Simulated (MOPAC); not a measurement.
# How the settings of MOPAC move a run on PtSeS

Simulated with MOPAC 23.2.5. This is a test of settings. The cell began as a database structure and was relaxed with r2SCAN+rVV10 in plane waves (unnamed code). It may be hypothetical. All runs are without spin polarisation.

It is trigonal, P3m1 (No. 156); conventional cell a = 3.642 Å, c = 5.172 Å, 19.80 Å³ an atom. Around Pt lie 3 S at 2.42 Å and 3 Se at 2.49 Å; around Se lie 3 Pt at 2.49 Å; around S lie 3 Pt at 2.42 Å.

The base run uses PM7 on a cluster of 54 atoms.

```
PM7 1SCF GRADIENTS AUX(PRECISION=6) THREADS=1
crystal as a cluster of 3x3x2 conventional cells

Pt -0.000000 1 2.102663 1 0.041048 1
Se 0.000000 1 0.000000 1 3.887888 1
S 1.820959 1 1.051331 1 1.243165 1
Pt -0.000000 1 2.102663 1 5.213148 1
Se 0.000000 1 0.000000 1 9.059988 1
S 1.820959 1 1.051331 1 6.415265 1
Pt -1.820959 1 5.256656 1 0.041048 1
Se -1.820959 1 3.153994 1 3.887888 1
S -0.000000 1 4.205325 1 1.243165 1
Pt -1.820959 1 5.256656 1 5.213148 1
Se -1.820959 1 3.153994 1 9.059988 1
S -0.000000 1 4.205325 1 6.415265 1
Pt -3.641918 1 8.410650 1 0.041048 1
Se -3.641918 1 6.307988 1 3.887888 1
S -1.820959 1 7.359319 1 1.243165 1
Pt -3.641918 1 8.410650 1 5.213148 1
Se -3.641918 1 6.307988 1 9.059988 1
S -1.820959 1 7.359319 1 6.415265 1
Pt 3.641918 1 2.102663 1 0.041048 1
Se 3.641918 1 0.000000 1 3.887888 1
S 5.462877 1 1.051331 1 1.243165 1
Pt 3.641918 1 2.102663 1 5.213148 1
Se 3.641918 1 0.000000 1 9.059988 1
[... 17 lines left out ...]
Se 7.283837 1 0.000000 1 9.059988 1
S 9.104796 1 1.051331 1 6.415265 1
Pt 5.462877 1 5.256656 1 0.041048 1
Se 5.462877 1 3.153994 1 3.887888 1
S 7.283837 1 4.205325 1 1.243165 1
Pt 5.462877 1 5.256656 1 5.213148 1
Se 5.462877 1 3.153994 1 9.059988 1
S 7.283837 1 4.205325 1 6.415265 1
Pt 3.641918 1 8.410650 1 0.041048 1
Se 3.641918 1 6.307988 1 3.887888 1
S 5.462877 1 7.359319 1 1.243165 1
Pt 3.641918 1 8.410650 1 5.213148 1
Se 3.641918 1 6.307988 1 9.059988 1
S 5.462877 1 7.359319 1 6.415265 1
Tv 10.925755 1 0.000000 1 0.000000 1
Tv -5.462877 1 9.461981 1 0.000000 1
Tv 0.000000 1 0.000000 1 10.344201 1
```

Command: `mopac run.mop`. It took 76 s on 1 thread of Arm Neoverse V2, on a shared host, peak memory 0.068 GiB.

It converged with a gap of 4.44 eV. MOPAC's gap is a Hartree-Fock orbital gap, usually far wider than a measured one, and its energy is the heat of formation.

Each further run moved one setting: method (Hamiltonian); cluster (size of the cluster in conventional cells). Changes are from the base run, which isn't itself converged in every setting; energies of another Hamiltonian, functional, basis or charge aren't compared.

```
                          setting  how it ended  gap change (eV)  energy change (meV/atom)  time (s)
                     method = AM1       refused                –                         –      0.04
                    method = MNDO       refused                –                         –      0.04
                   method = MNDOD       refused                –                         –      0.04
                 method = PM6-ORG       refused                –                         –      0.04
   method = PM8 (poor on purpose)       refused                –                         –      0.04
cluster = 1x1x1 (poor on purpose)       refused                –                         –      0.04
```

With method = AM1 nothing was computed: the Hamiltonian has no parameters for an element here. With method = MNDO nothing was computed: the Hamiltonian has no parameters for an element here. With method = MNDOD nothing was computed: the Hamiltonian has no parameters for an element here. With method = PM6-ORG nothing was computed: the Hamiltonian has no parameters for an element here. With method = PM8 nothing was computed: the Hamiltonian has no parameters for an element here. With cluster = 1x1x1 nothing was computed: the program stopped at its input check.

The end of the log, shortened, for method = AM1:

```
    NO.       ATOM           X           Y           Z
  S: (AM1): M.J.S. DEWAR, Y-C YUAN, INORGANIC CHEMISTRY, 29, 3881:3890,  (1990)
 DATA ARE NOT AVAILABLE FOR ELEMENT NO. 78
          SOME ELEMENTS HAVE BEEN SPECIFIED FOR WHICH
          NO PARAMETERS ARE AVAILABLE.  CALCULATION STOPPED.
          Parameters for some elements are missing
           Empirical Formula: Pt18 Se18 S18  =    54 atoms
 *     Error and normal termination messages reported in this calculation     *
 * Parameters for some elements are missing                                   *
 * JOB ENDED NORMALLY                                                         *
 TOTAL JOB TIME:             0.00 SECONDS
 == MOPAC DONE ==
```

Spin-orbit coupling is left out, which matters wherever the heavy atoms make up the band edges.
